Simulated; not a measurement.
## AlGaN$_{2}$: from supercell energies to defect levels (N interstitial)

These are results of an electronic-structure code, DFT PBE, scalar-relativistic, plane waves, PAW, not measurements. Settings: 420 eV cutoff, 2×2×2 k-mesh, shifted by half a step, Gaussian smearing of 0.01 eV, collinear spin in charge 0, -2 alone.

Host crystal, relaxed:

```
Al Ga N
1.0
     3.16827    0.00000    0.00000
     0.00000    3.16827    0.00000
     0.00000    0.00000    4.46314
Al Ga N
1 1 2
Cartesian
  1.5841 1.5841 2.2316
  0.0000 0.0000 0.0000
  1.5841 0.0000 3.2950
  0.0000 1.5841 1.1681
```

The N interstitial was set at (0.500, 0.500, 0.000) of the host cell, in a supercell of 32 sites (358 Å³), relaxed at fixed cell in each charge q. The host's Kohn–Sham gap is 2.65 eV and its static dielectric constant 9.6 (mean). For each charge: the supercell's free energy over the neutral one with q electrons exchanged at the valence band top, F(q) − F(0) + qE_v; the image-charge term; and the term that aligns the potential far from the defect with the host's.

| q | F(q) − F(0) + qE_v (eV) | image charge (eV) | alignment (eV) |
| --- | --- | --- | --- |
| 0 | 0.000 | 0.000 | 0.000 |
| -1 | 2.009 | 0.304 | -0.295 |
| -2 | 3.545 | 1.215 | -0.599 |

Add the terms and find the levels between neighbouring charges, ε(q/q′) = [A(q′) − A(q)]/(q − q′), with and without the two corrections.

A(q): 0.000 eV for 0, 2.018 eV for -1, 4.161 eV for -2.
| level | corrected (eV over E_v) | uncorrected (eV) |
| --- | --- | --- |
| (0/-1) | 2.02 | 2.01 |
| (-1/-2) | 2.14 | 1.54 |

As a check, a point charge in a simple cubic cell of this volume has q²αe²/(2εL) = 0.298 q² eV (e² = 14.40 eV Å, α = 2.837, L = 7.10 Å); the shape of the real cell can change it somewhat. The term grows as q², so it pushes donor levels down and acceptor levels up. The program doubts the alignment for q = -1, -2, so levels beside it are uncertain by about that term.

Which of these charges is lowest with the Fermi level at the valence band top, at mid-gap and at the conduction band bottom?

The line A(q) + qE_F that lies lowest gives the charge: 0 at E_F = 0.00 eV, 0 at E_F = 1.32 eV, -2 at E_F = 2.65 eV. In charge -1 the cell has partly filled levels, from a carrier spread over the host's bands, a defect level that the small cell broadens into a band, or a degenerate defect level that the symmetric start can't split, so the levels beside it are doubtful. Charges beyond those computed could lie lower near the band edges.

The neutral defect forms at 8.82 eV with atoms taken from and returned to the elements. What are the formation energies at those three Fermi levels, and what share of sites would hold the defect at 1200 K with E_F at mid-gap, if the host still stood at that temperature?

E_f = E_f(0) + A(q) + qE_F = 8.82, 8.82, 7.69 eV. In the dilute limit the share is exp(−E_f/k_BT) = exp(−8.819/0.1034) = 9.1×10⁻³⁸, leaving out degeneracy and vibrational entropy. This is the N-rich limit; a poorer supply of N, or a competing compound of it, raises E_f. The small cell and the narrow Kohn–Sham gap leave errors of tenths of an eV or more, which change the share by orders of magnitude.

Run times: 7 of the runs behind this took 1.9 s to 1.7 min of wall time each (median 28 s), on 1 to 4 threads of Arm Neoverse N1 or Arm Neoverse V1 (where recorded). Among them: PBE single point (32 atoms), 12 s on 4 threads; PBE relaxation (3 runs, 33 atoms), 38 s to 1.7 min each on 4 threads. Launch command of the longest: `dft run input.yaml --threads 4 --pin off --max-ram 6144MiB --backend cpu --events-out ev --progress --plain --runs-dir out`. The times give a sense of scale, and aren't a controlled comparison. Some machines were shared, and the program was a development build.
